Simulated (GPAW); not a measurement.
## MgS (Niningerite): relaxation of cell and atoms with PBEsol+D3

MgS (Niningerite):

```xyz
2
Lattice="0.0000 2.6016 2.6016 2.6016 0.0000 2.6016 2.6016 2.6016 0.0000" Properties=species:S:1:pos:R:3 pbc="T T T"
S     2.6016    2.6016    2.6016
Mg    0.0000    0.0000    0.0000
```

```yaml
Program: GPAW 26.7.0
Task: relaxation of cell and atoms
Functional: PBEsol
Dispersion: D3
Potentials_or_basis: PAW data sets generated in the run's folder for this functional
Cutoff: 800 eV
Basis: pw
k_mesh: 9 × 9 × 9
Occupations: fermi-dirac, width 0.05 eV
Spin: no spin polarisation
Maxiter: 150
Optimizer: BFGS
Fmax: 0.02 eV/Å
Max_steps: 60
Convergence: density=1e-05 forces=0.0001
```

| Item | Value |
| --- | --- |
| Relaxed volume | 17.13 Å³/atom |
| Relaxed cell | a = 3.646 Å, b = 3.646 Å, c = 3.646 Å, α = 60.00°, β = 60.00°, γ = 60.00° |
| Space group after relaxing (to 0.05 Å) | Fm-3m (No. 225) |
| Energy gained by relaxing | 3.0 meV/atom |
| Ionic steps | 3 |
| Pressure after relaxing | 0.0 GPa |
| Band gap on the k mesh | 2.90 eV, indirect (least direct gap 3.81 eV) |
| Dispersion energy per atom | -0.191 eV |

Step by step:
```
step  energy change (eV)  largest force (eV/Å)  pressure (GPa)  volume (Å³)
   1              0.0000                0.0000           -2.11        35.22
   2             -0.0021                0.0000           -1.74        35.04
   3             -0.0061                0.0000            0.05        34.27
```

Final structure:
```
S Mg
1.0
     0.00000    2.57802    2.57802
     2.57802    0.00000    2.57802
     2.57802    2.57802    0.00000
S Mg
1 1
Cartesian
  2.5780 2.5780 2.5780
  0.0000 0.0000 0.0000
```

Levels at points of the mesh, in eV from the valence-band top:
| k point | band 5 | band 6 | band 7 | band 8 | band 9 | band 10 | band 11 | band 12 |
| --- | --- | --- | --- | --- | --- | --- | --- | --- |
| (0.00, 0.00, 0.00) | -12.84 | 0.00 | 0.00 | 0.00 | 3.81 | 7.79 | 7.79 | 7.79 |

Wall time 52 s on 1 thread of Arm Neoverse V1, on a shared host, peak memory 0.22 GiB.

Caveat: the real-space grid changes only in steps as the cell moves; an odd mesh through Γ misses points on the zone boundary, where band edges often lie.
